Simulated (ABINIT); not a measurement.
# PtS2 (P-3m1) in ABINIT: notebook

The runs below take PtS2 through band structure, equation of state, with SOGGA, PBE.

Program: ABINIT 10.8.3 (patched build). These are calculated values, not measurements. Logs are shortened: lines on timing, memory, paths and dates and some standing lists are left out, and cuts for length are marked. The log counts tension as positive stress, the text compression.

**1. Starting point**

The structure is trigonal, space group P-3m1 (No. 164). The conventional cell has a = 3.543 Å, b = 3.543 Å, c = 5.039 Å, α = 90.00°, β = 90.00°, γ = 120.00°. Pt (site symmetry -3m) has 6 S at 2.34 Å as nearest neighbours. Around S (site symmetry 3m) lie 3 Pt at 2.34 Å.

**2. Band structure, SOGGA**

run.abi

```
ndtset 2

pp_dirpath "./"
pseudos "Pt.GGA_PBE-JTH.xml, S.GGA_PBE-JTH.xml"

acell 3.5432 3.5432 5.0388 Angstrom
rprim
     1.0000000000     0.0000000000     0.0000000000
    -0.5000000000     0.8660254038     0.0000000000
     0.0000000000     0.0000000000     1.0000000000
ntypat 2
znucl 78 16
natom 3
typat 1 2 2
xred
     0.0000000000     0.0000000000     0.0000000000
     0.6666666667     0.3333333333     0.7730000000
     0.3333333333     0.6666666667     0.2270000000

ecut 20.0
pawecutdg 40.0

ixc -150130

occopt 3
tsmear 0.05 eV

nstep 100

iomode 3
prtwf 0
prteig 0
prtebands 0
enunit 1
prtden1 1
prtvha1 1
prtvclmb1 1
prtpot1 1

kptopt1 1
ngkpt1 9 9 5
nshiftk1 1
shiftk1 0.0 0.0 0.0
nband1 15
tolvrs1 1.0e-9

iscf2 -2
getden2 1
nband2 19
nbdbuf2 2
tolwfr2 1.0e-12
kptopt2 -7
ndivsm2 8
prteig2 1
kptbounds2
     0.0000000000     0.0000000000     0.0000000000
     0.5000000000     0.0000000000     0.0000000000
     0.3333333333     0.3333333333     0.0000000000
     0.0000000000     0.0000000000     0.0000000000
     0.0000000000     0.0000000000     0.5000000000
     0.5000000000     0.0000000000     0.5000000000
     0.3333333333     0.3333333333     0.5000000000
     0.0000000000     0.0000000000     0.5000000000
```

Potentials or basis: JTH PAW PBE v2.0.

Started as:

```sh
> abinit run.abi > log 2>&1
```

run.abo:

```text
.Version 10.8.3 of ABINIT
 DATASET    1 : space group P-3 m 1 (#164); Bravais hP (primitive hexag.)
================================================================================
 Values of the parameters that define the memory need for DATASET  1.
     intxc =       0    ionmov =       0      iscf =      17    lmnmax =      18
     lnmax =       6     mgfft =      40  mpssoang =       3    mqgrid =    3001
     natom =       3  nloc_mem =       2    nspden =       1   nspinor =       1
    nsppol =       1      nsym =      12    n1xccc =       1    ntypat =       2
    occopt =       3   xclevel =       2
       mpw =        1597          nfft =       36000          nkpt =          50
 PAW method is used; the additional fine FFT grid is defined by:
   mgfftf=        60    nfftf =     96000
================================================================================
================================================================================

 DATASET    2 : space group P-3 m 1 (#164); Bravais hP (primitive hexag.)
================================================================================
 Values of the parameters that define the memory need for DATASET  2.
     intxc =       0    ionmov =       0      iscf =      -2    lmnmax =      18
     lnmax =       6     mgfft =      40  mpssoang =       3    mqgrid =    3001
     natom =       3  nloc_mem =       2    nspden =       1   nspinor =       1
    nsppol =       1      nsym =      12    n1xccc =       1    ntypat =       2
    occopt =       3   xclevel =       2
       mpw =        1598          nfft =       36000          nkpt =          85
 PAW method is used; the additional fine FFT grid is defined by:
   mgfftf=        60    nfftf =     96000
================================================================================
================================================================================

--------------------------------------------------------------------------------
------------- Echo of variables that govern the present computation ------------
--------------------------------------------------------------------------------
 -outvars: echo values of preprocessed input variables --------
            acell      6.6956776093E+00  6.6956776093E+00  9.5219520032E+00 Bohr
              amu      1.95080000E+02  3.20660000E+01
             ecut      2.00000000E+01 Hartree
           enunit           1
           getden1          0
           getden2          1
             iscf1         17
             iscf2         -2
                       outvar_i_n : Printing only first  50 k-points.
              ixc     -150130
           jdtset        1    2
                       outvar_i_n : Printing only first  50 k-points.
           kptopt1          1
           kptopt2         -7
         kptrlatt        9    0    0      0    9    0      0    0    5
          kptrlen1     4.76097600E+01
          kptrlen2     3.00000000E+01
            natom           3
            nband1         15
            nband2         19
           nbdbuf1          0
           nbdbuf2          2
           ndtset           2
           ndivsm1          0
           ndivsm2          8
            ngfft          30      30      40
          ngfftdg          40      40      60
             nkpt1         50
             nkpt2         85
            nstep         100
             nsym          12
           ntypat           2
           occopt           3
        pawecutdg      4.00000000E+01 Hartree
         pawxcdev           0
        prtebands           0
           prteig1          0
           prteig2          1
           prtpot1          1
           prtpot2          0
         prtvclmb1          1
         prtvclmb2          0
           prtvha1          1
           prtvha2          0
            prtwf           0
            rprim      1.0000000000E+00  0.0000000000E+00  0.0000000000E+00
                      -5.0000000000E-01  8.6602540380E-01  0.0000000000E+00
                       0.0000000000E+00  0.0000000000E+00  1.0000000000E+00
           shiftk1     0.00000000E+00  0.00000000E+00  0.00000000E+00
           shiftk2     5.00000000E-01  5.00000000E-01  5.00000000E-01
          spgroup         164
           tolvrs1     1.00000000E-09
           tolvrs2     0.00000000E+00
           tolwfr1     0.00000000E+00
           tolwfr2     1.00000000E-12
           tsmear      1.83746611E-03 Hartree
            typat      1  2  2
           useylm           1
[... 261 lines left out ...]
  6.82E-13  8.90E-13  5.05E-13  4.43E-13  2.72E-13  4.39E-13  9.49E-13  4.86E-13
  7.87E-13  1.40E-04  1.74E-06
 -3.2959E-01 -2.0726E-01 -1.6108E-02 -1.6108E-02 -1.2012E-02  9.6699E-02
  9.6699E-02  1.7812E-01  2.0395E-01  2.0395E-01  2.4153E-01  3.3368E-01
  3.3368E-01  4.1321E-01  4.4911E-01  5.2892E-01  5.2892E-01  6.8043E-01
  7.0351E-01
 Non-SCF case, kpt    2 (  0.03571  0.00000  0.00000), residuals and eigenvalues=
  5.42E-13  7.88E-13  6.66E-13  4.11E-13  6.09E-13  9.59E-13  5.55E-13  3.42E-13
  5.48E-13  7.76E-13  4.70E-13  7.97E-13  3.72E-13  4.47E-13  8.00E-13  8.65E-13
[... 655 lines left out ...]
  8.13E-13  4.61E-13  9.62E-13  8.09E-13  4.84E-13  6.25E-13  7.09E-13  8.40E-13
  8.97E-13  3.58E-11  1.07E-05
 -3.1865E-01 -2.3353E-01 -1.5545E-02 -1.4926E-02  3.6279E-02  9.4850E-02
  9.5206E-02  1.5419E-01  1.8897E-01  1.9751E-01  2.1791E-01  3.4686E-01
  3.4962E-01  4.4189E-01  5.0610E-01  5.1965E-01  5.2023E-01  5.8493E-01
  6.5010E-01
 Non-SCF case, kpt   85 (  0.00000  0.00000  0.50000), residuals and eigenvalues=
  6.86E-13  8.15E-13  6.51E-13  7.99E-13  5.34E-13  6.50E-13  7.82E-13  8.85E-13
  6.25E-13  7.79E-13  9.30E-13  4.90E-13  4.17E-13  7.48E-13  6.58E-13  7.75E-13
  6.83E-13  3.36E-09  3.33E-08
 -3.1931E-01 -2.3340E-01 -1.5370E-02 -1.5370E-02  3.5865E-02  9.5832E-02
  9.5832E-02  1.5260E-01  1.9701E-01  1.9701E-01  2.1092E-01  3.5128E-01
  3.5128E-01  4.3845E-01  5.0954E-01  5.1699E-01  5.1699E-01  5.8804E-01
  6.4931E-01

--- !ResultsGS
iteration_state: {dtset: 2, }
comment   : Summary of ground state results
lattice_vectors:
- [  6.6956776,   0.0000000,   0.0000000, ]
- [ -3.3478388,   5.7986269,   0.0000000, ]
- [  0.0000000,   0.0000000,   9.5219520, ]
lattice_lengths: [   6.69568,    6.69568,    9.52195, ]
lattice_angles: [ 90.000,  90.000, 120.000, ] # degrees, (23, 13, 12)
lattice_volume:   3.6969680E+02
convergence: {deltae:  0.000E+00, res2:  0.000E+00, residm:  9.995E-13, diffor:  0.000E+00, }
etotal    :  -4.76449140E+01
entropy   :   0.00000000E+00
fermie    :   2.61878179E-01
cartesian_stress_tensor: null
pressure_GPa: null
xred      :
- [  0.0000E+00,   0.0000E+00,   0.0000E+00, Pt]
- [  6.6667E-01,   3.3333E-01,   7.7300E-01,  S]
- [  3.3333E-01,   6.6667E-01,   2.2700E-01,  S]
cartesian_forces: null
force_length_stats: {min: null, max: null, mean: null, }
...

 Integrated electronic density in atomic spheres:
 ------------------------------------------------
 Atom  Sphere_radius  Integrated_density
    1        2.51622          8.89408301
    2        1.90380          3.55124537
    3        1.90380          3.55124537

================================================================================

 ----iterations are completed or convergence reached----

 Mean square residual over all n,k,spin=   69.733E-14; max=  99.954E-14
 reduced coordinates (array xred) for    3 atoms
       0.000000000000      0.000000000000      0.000000000000
       0.666666666667      0.333333333333      0.773000000000
       0.333333333333      0.666666666667      0.227000000000

 cartesian coordinates (angstrom) at end:
    1      0.00000000000000     0.00000000000000     0.00000000000000
    2      1.77160000000000     1.02283373691472     3.89499240000000
    3      0.00000000000000     2.04566747382944     1.14380760000000
 length scales=  6.695677609316  6.695677609316  9.521952003224 bohr
              =  3.543200000000  3.543200000000  5.038800000000 angstroms
 Eigenvalues (   eV  ) for nkpt=  85  k points:
 kpt#   1, nband= 19, wtk=  1.00000, kpt=  0.0000  0.0000  0.0000 (reduced coord)
  -8.96873   -5.63995   -0.43832   -0.43832   -0.32687    2.63132    2.63132    4.84684
   5.54971    5.54971    6.57238    9.07988    9.07988   11.24406   12.22097   14.39263
  14.39263   18.51552   19.14341
 kpt#   2, nband= 19, wtk=  1.00000, kpt=  0.0357  0.0000  0.0000 (reduced coord)
  -8.95117   -5.65177   -0.42617   -0.42355   -0.30970    2.60705    2.61686    4.78735
   5.54746    5.55258    6.58818    8.97691    9.06297   11.36483   12.29293   14.34190
  14.45103   18.39733   18.96237
 kpt#   3, nband= 19, wtk=  1.00000, kpt=  0.0714  0.0000  0.0000 (reduced coord)
  -8.89881   -5.68636   -0.39024   -0.38103   -0.25770    2.53327    2.57585    4.62490
   5.53673    5.55673    6.62702    8.73112    9.01832   11.65665   12.49907   14.21571
  14.61796   18.04197   18.65675
 kpt#   4, nband= 19, wtk=  1.00000, kpt=  0.1071  0.0000  0.0000 (reduced coord)
  -8.81259   -5.74122   -0.33193   -0.31564   -0.16936    2.40688    2.51527    4.39742
   5.51107    5.55033    6.66098    8.44937    8.96289   11.99365   12.80497   14.09032
  14.87751   17.51274   18.22511
 kpt#   5, nband= 19, wtk=  1.00000, kpt=  0.1429  0.0000  0.0000 (reduced coord)
[... 309 lines left out ...]
   4.51047    5.46311    6.37390    8.73877    9.18787   12.55454   13.41825   14.56223
  14.59123   15.52527   17.61610
 kpt#  83, nband= 19, wtk=  1.00000, kpt=  0.0417  0.0417  0.5000 (reduced coord)
  -8.61773   -6.36527   -0.43531   -0.37057    1.01987    2.50566    2.53765    4.32012
   4.80237    5.41207    6.18470    9.13334    9.38367   12.25723   13.60072   14.33011
  14.33974   15.71826   17.73632
 kpt#  84, nband= 19, wtk=  1.00000, kpt=  0.0208  0.0208  0.5000 (reduced coord)
  -8.67096   -6.35467   -0.42301   -0.40615    0.98719    2.58100    2.59070    4.19582
   5.14226    5.37456    5.92957    9.43856    9.51367   12.02456   13.77162   14.14053
  14.15626   15.91683   17.69019
 kpt#  85, nband= 19, wtk=  1.00000, kpt=  0.0000  0.0000  0.5000 (reduced coord)
  -8.68883   -6.35109   -0.41823   -0.41823    0.97595    2.60773    2.60773    4.15254
   5.36080    5.36080    5.73939    9.55887    9.55887   11.93091   13.86529   14.06805
  14.06805   16.00130   17.66857

== END DATASET(S) ==============================================================
================================================================================

 -outvars: echo values of variables after computation  --------
            acell      6.6956776093E+00  6.6956776093E+00  9.5219520032E+00 Bohr
           etotal1    -4.7644913955E+01
            fcart1     5.3619571317E-29  2.7861546540E-28 -0.0000000000E+00
                      -1.0723914263E-28  0.0000000000E+00 -1.8573122646E-02
                       5.3619571317E-29 -2.7861546540E-28  1.8573122646E-02
            rprim      1.0000000000E+00  0.0000000000E+00  0.0000000000E+00
                      -5.0000000000E-01  8.6602540380E-01  0.0000000000E+00
                       0.0000000000E+00  0.0000000000E+00  1.0000000000E+00
           strten1    -2.0285821689E-04 -2.0285821711E-04 -1.7490040714E-04
                       0.0000000000E+00  0.0000000000E+00  0.0000000000E+00
           xangst      0.0000000000E+00  0.0000000000E+00  0.0000000000E+00
                       1.7716000000E+00  1.0228337369E+00  3.8949924000E+00
                       9.2809962437E-17  2.0456674738E+00  1.1438076000E+00
             xred      0.0000000000E+00  0.0000000000E+00  0.0000000000E+00
                       6.6666666667E-01  3.3333333333E-01  7.7300000000E-01
                       3.3333333333E-01  6.6666666667E-01  2.2700000000E-01
 Calculation completed.
```

It took 2.4 min on 1 thread of Arm Neoverse V2, shared host; peak memory 0.16 GiB.

What came out:

- Free energy: -1296.4842 eV
- Pressure: 5.7 GPa
- Largest force: 0.955 eV/Å
- Band gap on the k mesh: 0.92 eV, indirect (least direct gap 0.94 eV)
- Band gap along the path: 0.90 eV, indirect (least direct gap 1.48 eV)
- Valence electrons inside the program's atomic spheres: Pt 8.89; S 3.55

Forces in eV/Å, atoms in the order of the input:
```
Pt   0.000  0.000  0.000
S    0.000  0.000 -0.955
S    0.000  0.000  0.955
```

Levels at the corners of the path, in eV from the valence-band top:
| point | band 8 | band 9 | band 10 | band 11 | band 12 | band 13 | band 14 | band 15 |
| --- | --- | --- | --- | --- | --- | --- | --- | --- |
| Γ | -1.83 | -1.13 | -1.13 | -0.10 | 2.40 | 2.40 | 4.57 | 5.55 |
| M | -3.37 | -3.28 | -3.05 | -2.39 | 1.70 | 2.80 | 5.36 | 6.34 |
| K | -3.72 | -2.74 | -1.53 | -1.53 | 0.95 | 0.95 | 5.53 | 7.90 |
| Γ | -1.83 | -1.13 | -1.13 | -0.10 | 2.40 | 2.40 | 4.57 | 5.55 |
| A | -2.52 | -1.31 | -1.31 | -0.94 | 2.88 | 2.88 | 5.26 | 7.19 |
| L | -3.31 | -3.15 | -2.77 | -1.38 | 2.03 | 2.30 | 5.22 | 5.36 |
| H | -3.64 | -3.59 | -1.92 | -1.92 | 2.18 | 2.18 | 7.17 | 7.77 |
| A | -2.52 | -1.31 | -1.31 | -0.94 | 2.88 | 2.88 | 5.26 | 7.19 |

Caveat: the PAW data sets were made with another functional, which shifts forces and pressure a little; spin-orbit coupling is left out, which moves the levels of the heavy elements.

**3. Equation of state, PBE**

run.abi

```
# Datasets: one volume each
ndtset 7
getwfk -1
scalecart1 3*0.9795861087
scalecart2 3*0.9864848297
scalecart3 3*0.9932883884
scalecart4 3*1.0000000000
scalecart5 3*1.0066227096
scalecart6 3*1.0131594038
scalecart7 3*1.0196128224

# Pseudopotentials
pp_dirpath "./"
pseudos "Pt.GGA_PBE-JTH.xml, S.GGA_PBE-JTH.xml"

# Structure
acell 6.6956776048 6.6956776048 9.5219519968
rprim
     1.0000000000     0.0000000000     0.0000000000
    -0.5000000000     0.8660254038     0.0000000000
     0.0000000000     0.0000000000     1.0000000000
ntypat 2
znucl 78 16
natom 3
typat 1 2 2
xred
     0.0000000000     0.0000000000     0.0000000000
     0.6666666667     0.3333333333     0.7730000000
     0.3333333333     0.6666666667     0.2270000000

# Plane-wave basis
ecut 15.0
pawecutdg 30.0

# k points
kptopt 1
ngkpt 9 9 5
nshiftk 1
shiftk 0.0 0.0 0.0

# Exchange and correlation
ixc 11

# Bands and occupations
nband 15
occopt 3
tsmear 0.00183747

# SCF cycle
nstep 100
tolvrs 1.0e-9

# Output
iomode 3
prtwf 1
prtden 0
prteig 0
prtebands 0
```

Potentials or basis: JTH PAW PBE v2.0.

Started as:

```sh
> abinit run.abi > log 2>&1
```

Run time: 3.5 min. Hardware: 1 thread of Arm Neoverse V2, shared host; peak memory 0.15 GiB.

Results (log left out):

| Quantity | Value |
| --- | --- |
| Equilibrium volume | 19.87 Å³/atom (rough: see the caveat) |
| Bulk modulus at fixed shape and positions | 123 GPa (rough) |

Energy against volume, from the lowest point:
```csv
volume (Å³/atom),energy (meV/atom)
17.165,183.23
17.531,130.11
17.896,87.35
18.261,53.91
18.626,28.70
18.992,11.00
19.357,0.00
```

Caveat: the cutoff is too short for stress, so the log's stress isn't used; pressures at fixed basis lie under the slope of the energies; the minimum lies near or beyond the end of the volumes run; the cell was scaled at fixed shape and fractional positions, which overstates the stiffness of a crystal with free parameters, most of all of layers and chains; the atomic spheres overlap. The run has no spin-orbit coupling, so splittings on Pt are missing.
